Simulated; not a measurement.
# LuSe (Fm-3m): further runs, part 2 of 2

Earlier steps stand in the parts before.

### Step 3. Relaxation of cell and atoms, PBEsol+D3(BJ)

Input file input.yaml:

```yaml
crystal:
  lattice:
    - [0.0, 2.788, 2.788]
    - [2.788, 0.0, 2.788]
    - [2.788, 2.788, 0.0]
  atoms:
    - { symbol: Lu, position: [0.0, 0.0, 0.0] }
    - { symbol: Se, position: [0.5, 0.5, 0.5] }
hamiltonian:
  xc: pbesol
  pseudopotentials: { kind: paw }
  dispersion: d3bj
kpoints:
  mp_grid: { grid: [8, 8, 8] }
scf:
  occupations: { method: fermi_dirac, width: 0.05 }
output:
  forces: true
  stress: true
  eigenvalues: true
relax:
  f_tol: 0.01
  max_steps: 40
  cell: { stress_tol: 0.05 }
```

Potentials or basis: built-in PAW.

On the command line:

```sh
$ dft run input.yaml --threads 2 --pin off --max-ram 5632MiB --backend cpu --events-out ev --progress --plain --runs-dir out
```

The log of the run:

```text
Warning: RAYON_NUM_THREADS=2 ignored (pool sized by the plan → 2); use --threads N
Engine: dft, aarch64-unknown-linux-gnu
Pseudopotentials: kind: paw
Pseudopotential: Lu, paw, valence charge 25, recommended cutoff 420 eV (normal), Lu.paw
Pseudopotential: Se, paw, valence charge 16, recommended cutoff 420 eV (normal), Se.paw
Functional definition: PBEsol
  exchange = pbesol_x
  correlation = pbesol_c
[... 109 lines left out ...]
       -0.000000      -0.017698       0.000000
       -0.000000       0.000000      -0.017698
  P = ⅓ Tr σ = -0.0177 GPa (-0.177 kbar)
--- Band table (eV; the first three rows and the last of 29) ---
  k-point 0: bands = ["-40.2398", "-32.4598", "-32.4598", "-32.4447", "-32.4447", "-32.4447", "-10.9367", "-10.9367", "-10.9367", "0.8410", "10.7821", "10.7821", "10.7821", "10.9449", "10.9943", "10.9943", "10.9943", "14.0736", "14.0736", "14.0736", "16.6293", "16.6293", "16.6293", "17.5418", "17.6105"]
  k-point 1: bands = ["-40.2389", "-32.4599", "-32.4599", "-32.4447", "-32.4446", "-32.4446", "-10.9735", "-10.9390", "-10.9390", "1.0238", "10.7348", "10.7930", "10.7930", "10.9489", "10.9869", "10.9869", "10.9946", "12.8926", "13.4910", "13.4910", "16.8001", "16.9746", "16.9746", "18.4617", "18.4617"]
  k-point 2: bands = ["-40.2365", "-32.4599", "-32.4599", "-32.4446", "-32.4445", "-32.4445", "-11.0604", "-10.9446", "-10.9446", "1.5007", "10.3992", "10.8301", "10.8301", "10.9580", "10.9704", "10.9704", "10.9953", "11.4235", "12.5755", "12.5755", "17.0716", "17.8009", "17.8009", "20.2983", "20.2983"]
  k-point 28: bands = ["-40.2313", "-32.4598", "-32.4591", "-32.4444", "-32.4444", "-32.4440", "-11.0668", "-11.0668", "-11.0204", "2.0714", "10.6403", "10.8362", "10.8362", "10.9586", "10.9586", "10.9742", "10.9927", "11.3350", "11.3350", "11.4226", "17.9590", "17.9590", "18.7848", "20.7235", "20.9228"]
--- Relaxed structure (4 steps of the walk, 3 accepted, 1 SCFs on fresh bases) ---
  F+E_penalty+E_count = -20039.83682562 eV   max|allowed force component| = 3.780e-31 eV/Å   (the final SCF, on the basis selected at the relaxed cell)
  cell:  # Å, volume = 41.2892 Å³
    - [-1.464919464064275e-33, 2.7432709382299274, 2.7432709382299274]
    - [2.7432709382299274, 1.0381820563092691e-33, 2.7432709382299274]
    - [2.7432709382299274, 2.7432709382299274, 1.6751035558144252e-33]
  atoms:
    - { symbol: Lu, position: [4.83168369399737e-49, -5.087328333891411e-49, -4.7294258380397544e-49] }
    - { symbol: Se, position: [0.5, 0.5, 0.5] }
```

Wall time 8 s (2 threads of Arm Neoverse V1, shared host); peak memory 0.35 GiB.

What came out:

| Item | Value |
| --- | --- |
| Free energy | -20039.8368 eV |
| Relaxed volume | 20.64 Å³/atom |
| Relaxed cell | a = 3.880 Å, b = 3.880 Å, c = 3.880 Å, α = 60.00°, β = 60.00°, γ = 60.00° |
| Space group after relaxing (to 0.05 Å) | Fm-3m (No. 225) |
| Energy gained by relaxing | 14.9 meV/atom |
| Ionic steps | 4 |
| Pressure after relaxing | 0.0 GPa |
| Band gap on the k mesh | none (metal or under the smearing width) |

Step by step:
| step | energy change (eV) | largest force (eV/Å) | volume (Å³) |
| --- | --- | --- | --- |
| 1 | 0.0000 | 0.0000 | 43.34 |
| 2 | -0.0300 | 0.0000 | 41.48 |
| 3 | -0.0304 | 0.0000 | 41.29 |
| 4 | -0.0298 | 0.0000 | 41.29 |

Final structure:
```
Lu Se
1.0
     0.00000    2.74327    2.74327
     2.74327    0.00000    2.74327
     2.74327    2.74327    0.00000
Lu Se
1 1
Direct
  0.00000 0.00000 0.00000
  0.50000 0.50000 0.50000
```

Levels at points of the mesh, in eV from the Fermi level:
```csv
k point,band 19,band 20,band 21,band 22,band 23,band 24
"(0.00, 0.00, 0.00)",-2.82,-2.82,-0.26,-0.26,-0.26,0.65
"(0.00, 0.00, -0.50)",-5.27,-5.27,1.73,2.78,2.87,2.87
"(0.00, -0.50, -0.50)",-3.98,-3.98,-2.55,1.38,2.08,4.01
```

Caveat: the plane-wave basis is chosen anew once the cell has moved, so the energies of steps on either side of that aren't comparable; pairwise dispersion overbinds metals, which lowers pressure and volume; the PAW data sets come from PBE, with cores solved anew for the run's functional, which leaves a small shift of forces and pressure.

### Step 4. Relaxation of cell and atoms, PBEsol+D3(BJ)-ATM

Changes to input.yaml since step 3:

```diff
@@ -11,3 +11,3 @@
   pseudopotentials: { kind: paw }
-  dispersion: d3bj
+  dispersion: d3bjatm
 kpoints:
```

Potentials or basis: built-in PAW.

On the command line:

```sh
$ dft run input.yaml --threads 2 --pin off --max-ram 5632MiB --backend cpu --events-out ev --progress --plain --runs-dir out
```

The log of the run:

```text
Warning: RAYON_NUM_THREADS=2 ignored (pool sized by the plan → 2); use --threads N
[... 6 set-up lines as earlier in the session ...]
[... 107 lines left out ...]
       -0.014509      -0.000000      -0.000000
       -0.000000      -0.014509       0.000000
       -0.000000       0.000000      -0.014509
  P = ⅓ Tr σ = -0.0145 GPa (-0.145 kbar)
--- Band table (eV; the first three rows and the last of 29) ---
  k-point 0: bands = ["-40.3423", "-32.5471", "-32.5471", "-32.5321", "-32.5321", "-32.5321", "-11.0377", "-11.0377", "-11.0377", "0.7738", "10.6844", "10.6844", "10.6844", "10.8443", "10.8928", "10.8928", "10.8928", "13.9758", "13.9758", "13.9758", "16.5468", "16.5468", "16.5468", "17.4119", "17.5210"]
  k-point 1: bands = ["-40.3413", "-32.5471", "-32.5471", "-32.5321", "-32.5321", "-32.5321", "-11.0737", "-11.0400", "-11.0400", "0.9544", "10.6386", "10.6954", "10.6954", "10.8482", "10.8855", "10.8855", "10.8931", "12.7992", "13.3997", "13.3997", "16.7111", "16.8898", "16.8898", "18.3644", "18.3644"]
  k-point 2: bands = ["-40.3391", "-32.5472", "-32.5472", "-32.5320", "-32.5319", "-32.5319", "-11.1587", "-11.0455", "-11.0455", "1.4258", "10.3143", "10.7324", "10.7324", "10.8572", "10.8692", "10.8692", "10.8938", "11.3279", "12.4914", "12.4914", "16.9790", "17.7114", "17.7114", "20.1880", "20.1880"]
  k-point 28: bands = ["-40.3340", "-32.5471", "-32.5463", "-32.5319", "-32.5319", "-32.5314", "-11.1651", "-11.1651", "-11.1197", "1.9923", "10.5529", "10.7406", "10.7406", "10.8576", "10.8576", "10.8730", "10.8912", "11.2494", "11.2494", "11.3320", "17.8654", "17.8654", "18.6769", "20.6056", "20.8121"]
--- Relaxed structure (4 steps of the walk, 3 accepted, 1 SCFs on fresh bases) ---
  F+E_penalty+E_count = -20039.77249113 eV   max|allowed force component| = 1.841e-30 eV/Å   (the final SCF, on the basis selected at the relaxed cell)
  cell:  # Å, volume = 41.4957 Å³
    - [-8.853209596569913e-34, 2.747836642934963, 2.747836642934963]
    - [2.7478366429349634, -1.210150168398879e-34, 2.747836642934963]
    - [2.7478366429349634, 2.747836642934963, -4.076297626316472e-34]
  atoms:
    - { symbol: Lu, position: [-6.084342429478169e-49, 6.186600285435785e-49, 6.902405277139099e-49] }
    - { symbol: Se, position: [0.4999999999999999, 0.5000000000000001, 0.5] }
```

Wall time 7.9 s (2 threads of Arm Neoverse V1, shared host); peak memory 0.35 GiB.

What came out:

| Item | Value |
| --- | --- |
| Free energy | -20039.7725 eV |
| Relaxed volume | 20.75 Å³/atom |
| Relaxed cell | a = 3.886 Å, b = 3.886 Å, c = 3.886 Å, α = 60.00°, β = 60.00°, γ = 60.00° |
| Space group after relaxing (to 0.05 Å) | Fm-3m (No. 225) |
| Energy gained by relaxing | 12.0 meV/atom |
| Ionic steps | 4 |
| Pressure after relaxing | 0.0 GPa |
| Band gap on the k mesh | none (metal or under the smearing width) |

The path:
```tsv
step	energy change (eV)	largest force (eV/Å)	volume (Å³)
1	0.0000	0.0000	43.34
2	-0.0243	0.0000	41.65
3	-0.0246	0.0000	41.50
4	-0.0241	0.0000	41.50
```

Final structure:
```
CELL_PARAMETERS angstrom
0.00000 2.74784 2.74784
2.74784 0.00000 2.74784
2.74784 2.74784 0.00000
ATOMIC_POSITIONS crystal
Lu 0.00000 0.00000 0.00000
Se 0.50000 0.50000 0.50000
```

Levels at points of the mesh, in eV from the Fermi level:
```tsv
k point	band 17	band 18	band 19	band 20	band 21	band 22	band 23	band 24	band 25
(0.00, 0.00, 0.00)	-5.91	-2.83	-2.83	-2.83	-0.26	-0.26	-0.26	0.61	0.72
(0.00, 0.00, -0.50)	-5.91	-5.91	-5.26	-5.26	1.72	2.77	2.86	2.86	5.77
(0.00, -0.50, -0.50)	-5.94	-5.91	-3.98	-3.98	-2.53	1.36	2.07	3.99	3.99
```

Caveat: the plane-wave basis is chosen anew once the cell has moved, so the energies of steps on either side of that aren't comparable; pairwise dispersion overbinds metals, which lowers pressure and volume; the PAW data sets come from PBE, with cores solved anew for the run's functional, which leaves a small shift of forces and pressure. Spin-orbit coupling is left out, which matters for the levels of Lu.

### Step 5. The runs side by side

| level | gap on the mesh (eV) | pressure (GPa) | relaxed volume (Å³/atom) |
| --- | --- | --- | --- |
| PBEsol | none | 0.0 | 21.42 |
| PBEsol+D3(BJ) | none | 0.0 | 20.64 |
| PBEsol+D3(BJ)-ATM | none | 0.0 | 20.75 |

Alike in all rows: task relaxation of cell and atoms; potentials or basis built-in PAW; no spin polarisation; cell relaxed; k mesh 8 × 8 × 8; cutoff (eV) 420; smearing fermi-dirac 0.05 eV.

Caveats: the plane-wave basis is chosen anew once the cell has moved, so the energies of steps on either side of that aren't comparable; the PAW data sets come from PBE, with cores solved anew for the run's functional, which leaves a small shift of forces and pressure; pairwise dispersion overbinds metals, which lowers pressure and volume (some runs).

Total energies depend on the potentials used, so only differences within one code and one set of settings carry meaning.
